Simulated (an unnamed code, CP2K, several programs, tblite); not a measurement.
Energy against volume for BaIBr (Pnma) from a database of computed structures, at fixed shape and fractional coordinates, computed by several methods (PBE and r2SCAN, where shown, with plane waves in the unnamed code); the cell shown is that of r2SCAN. With free coordinates or axes held, a curve is too stiff, and on another method's shape its minimum isn't the method's own volume. Space group Pnma (No. 62), orthorhombic; conventional cell a = 8.783 Å, b = 5.110 Å, c = 10.146 Å, 37.95 Å³ an atom. Ba is surrounded by 4 Br at 3.29–3.33 Å and 5 I at 3.66–3.74 Å; I is surrounded by 5 Ba at 3.66–3.74 Å; Br is surrounded by 4 Ba at 3.29–3.33 Å. No spin polarisation and no zero-point or thermal motion. Energies count from each curve's lowest point; fits are third-order Birch-Murnaghan.

```
Ba I Br
1.0
     8.78279    0.00000    0.00000
     0.00000    5.11041    0.00000
     0.00000    0.00000   10.14562
Ba I Br
4 4 4
Direct
  0.72924 0.25000 0.37570
  0.27076 0.75000 0.62430
  0.77076 0.75000 0.87570
  0.22924 0.25000 0.12430
  0.47177 0.25000 0.83054
  0.52823 0.75000 0.16946
  0.02823 0.75000 0.33054
  0.97177 0.25000 0.66946
  0.85644 0.25000 0.06628
  0.14356 0.75000 0.93372
  0.64356 0.75000 0.56628
  0.35644 0.25000 0.43372
```

PBE/SZV (CP2K), on the shape of the cell shown:

| V (Å³/atom) | E (meV/atom) |
| --- | --- |
| 33.394 | 330.93 |
| 35.671 | 181.93 |
| 37.948 | 85.99 |
| 40.225 | 28.76 |
| 42.501 | 0.00 |

The lowest point is an end point, so the minimum isn't bracketed.

PBE, on the shape of its own relaxed cell:

| V (Å³/atom) | E (meV/atom) |
| --- | --- |
| 36.143 | 11.99 |
| 37.297 | 2.82 |
| 38.450 | 0.00 |
| 39.604 | 2.54 |
| 40.757 | 9.60 |

V₀ = 38.45 Å³ an atom and B₀ = 25 GPa.

Question: PBE/DZVP (CP2K), on the shape of the cell shown, gives
```csv
V (Å³/atom),E (meV/atom)
33.394,91.92
35.671,29.20
37.948,1.93
40.225,0.00
42.501,16.23
```
What equilibrium volume and bulk modulus follow?

Answer: V₀ = 39.26 Å³ an atom and B₀ = 25 GPa.

GFN2-xTB (tblite), on the shape of the cell shown, as a cluster of 24 atoms at the zone centre:
```
V (Å³/atom)  E (meV/atom)
     33.394          8.48
     35.671          0.00
     37.948          2.76
     40.225         14.17
     42.501         32.09
```
V₀ = 36.16 Å³ an atom and B₀ = 12 GPa.

light PBE (260 eV, its own mesh), on the shape of the cell shown:

| V (Å³/atom) | E (meV/atom) |
| --- | --- |
| 34.912 | 41.02 |
| 36.430 | 10.76 |
| 37.948 | 0.00 |
| 39.466 | 4.26 |
| 40.984 | 10.12 |
| 42.501 | 30.74 |

The points scatter about a smooth fit, as a low cutoff and a light mesh can make them, so no fit is quoted.

Wall times, where recorded: PBE single point in the unnamed code (11 runs, 12 atoms), 7 to 40 s each on 2 threads. They ran on Arm Neoverse N1. The hosts were shared, and the unnamed code was a development build.
